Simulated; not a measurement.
SnS₂ (P6_3mc) from a database of computed structures was put through the program (plane waves). Cell and atoms come from a relaxation with r2SCAN+rVV10.

The cell:
```
Sn S
1.0
     3.66087    0.00000    0.00000
    -1.83043    3.17041    0.00000
     0.00000    0.00000   11.93995
Sn S
2 4
Direct
  0.33333 0.66667 0.62504
  0.66667 0.33333 0.12504
  0.66667 0.33333 0.74761
  0.33333 0.66667 0.24761
  0.00000 0.00000 0.00236
  0.00000 0.00000 0.50236
```

Output, abridged:
```
Crystal: 6 atoms, lattice volume = 138.580 Å³
Basis set: ecut = 420 eV, 2691 PW (Γ)
Bands: 32, of which v1, the nominal top of the filled ones, is band 26 counted from 1 (25 counted from 0)
Symmetry: 12 space group operations
k-points: 26 of 72 (irreducible under 2 space group operations, time reversal used)
preconditioner: auto → Resta (q_TF=auto, 2.317 Å⁻¹)  ε∞=3.1  [insulator: Δε(μ)=1.302 eV  ℏωp=22.7 eV]
Free energy (F): -15658.848688 eV
Fermi energy:    6.201419 eV
--- Per-component energies (eV) ---
  E_band       = -250.952364
  E_kinetic    = 802.267691
  E_local      = -3280.274803
  E_nonlocal   = 54.123028
  E_hartree    = 1730.618850
  E_xc         = -1149.826599
  E_vxc        = -538.062130
  E_paw        = -10686.742816
  E_vpaw       = -750.243552
  E_ewald      = -3129.014043
--- Dielectric response (ions clamped): 3 representative field directions + reference, inside a basis on a mesh of 576 k-points ---
  ε∞ (high-frequency dielectric tensor):
        8.184646     0.000000     0.000000
        0.000000     8.184646     0.000000
        0.000000     0.000000     5.572264
  Born effective charges Z* (e; rows j = field, columns β = displacement):
    site 0:
         4.88892    0.00000    0.00000
         0.00000    4.88892    0.00000
         0.00000    0.00000    1.69680
    site 1:
         4.88892    0.00000    0.00000
         0.00000    4.88892    0.00000
         0.00000    0.00000    1.69680
    site 2:
        -2.45657    0.00000    0.00000
         0.00000   -2.45657    0.00000
         0.00000    0.00000   -0.83405
    site 3:
        -2.45657    0.00000    0.00000
         0.00000   -2.45657    0.00000
         0.00000    0.00000   -0.83405
    site 4:
        -2.43235    0.00000    0.00000
         0.00000   -2.43235    0.00000
         0.00000    0.00000   -0.86275
    site 5:
        -2.43235    0.00000    0.00000
         0.00000   -2.43235    0.00000
         0.00000    0.00000   -0.86275
  ε∞ is read to err by 4.1e-2, Z* by 2.6e-2 e
```

Question: Which of these blocks stood in the input: relax, gw, phonons, dielectric, magnetization (spin_orbit)?

Answer: dielectric. A response with clamped ions alone is the dielectric block.

Question: Which k mesh was typed?

Answer: 6×6×2, Γ-centred. This is one of several that fit.

Question: How were the bands filled?

Answer: Fixed occupations.

Question: Which functional?

Answer: PBE. Close relatives of this functional can't be ruled out from these lines alone.

Command: `dft run input.yaml --threads 4 --pin off --max-ram 5529MiB --backend cpu --events-out ev --progress --plain --runs-dir out`. It took 49 s on 4 threads of Arm Neoverse V2, with other jobs on the host; peak host memory 1.2 GiB.

The values are computed, spin-unpolarised, and not measurements.
